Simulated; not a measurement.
CuPd (Skaergaardite): the effect of functional

CuPd (Skaergaardite):

```
CELL_PARAMETERS angstrom
3.02732 0.00000 0.00000
0.00000 3.02732 0.00000
0.00000 0.00000 3.02732
ATOMIC_POSITIONS crystal
Pd 0.50000 0.50000 0.50000
Cu 0.00000 0.00000 0.00000
```

The cell isn't the ideal one: volume scaled by 1.04.

Alike in all runs:

| Item | Value |
| --- | --- |
| Program | unnamed code |
| Task | single point |
| Potentials or basis | built-in PAW |
| k mesh | 9 × 9 × 9 |
| Occupations | fermi-dirac, width 0.05 eV |
| Spin | no spin polarisation |

| functional | cutoff | pressure (GPa) |
| --- | --- | --- |
| LDA | 420 eV (not typed: the program's choice for these potentials) | ? |
| PBEsol | 420 eV (not typed: the program's choice for these potentials) | -10.2 |
| r2SCAN | 500 eV (not typed: the program's choice for these potentials) | -7.1 |

What does the run with functional LDA give?

Pressure -15.7 GPa.

Caveats: the PAW data sets come from PBE, with cores solved anew for the run's functional, which leaves a small shift of forces and pressure.

Wall-clock times with 2 atoms in the input: PBEsol single point, 3.3 s; LDA single point, 5.7 s; r2SCAN single point, 10 s. They ran on 2 threads of Intel Xeon at 2.5 GHz (Skylake/Cascade Lake). The times give a sense of scale, and aren't a controlled comparison. The hosts were shared with other jobs. The program was a development build.
